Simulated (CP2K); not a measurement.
AlP:

```
CELL_PARAMETERS angstrom
3.85444 0.00000 0.00000
1.92722 3.33804 0.00000
1.92722 1.11268 3.14714
ATOMIC_POSITIONS crystal
P 0.75000 0.75000 0.75000
Al 0.00000 0.00000 0.00000
```

Base run:

* Program: CP2K 2026.2
* Functional: PBE
* Potentials or basis: all electrons (GAPW); pob-TZVP-rev2 basis
* Density cutoff: 6803 eV
* k mesh: 8 × 8 × 8
* Occupations: fermi-dirac, width 0.05 eV
* Spin: no spin polarisation

Its results: band gap on the k mesh 2.91 eV, indirect (least direct gap 3.82 eV); pressure 1.4 GPa.

Task: The run is repeated on the same cell with these changes: potentials or basis from all electrons (GAPW); pob-TZVP-rev2 basis to all electrons (GAPW); pob-DZVP-rev2 basis; basis sets from P pob-TZVP-rev2, Al pob-TZVP-rev2 to P pob-DZVP-rev2, Al pob-DZVP-rev2. What comes out?

Result: Band gap on the k mesh 1.62 eV, indirect (least direct gap 3.63 eV); pressure 4.3 GPa.

Caveats: the basis of atomic orbitals isn't converged, which shifts pressures, moduli and gaps.

Cost: of two timed runs behind this (PBE band structure; inputs of 2 atoms), the shorter took 14 s of wall time and the longer 31 s, on one thread of Arm Neoverse V1. Launch command: `OMP_NUM_THREADS=1 cp2k.psmp -i alp_bands.inp -o alp_bands.out`. The hosts were shared with other jobs.
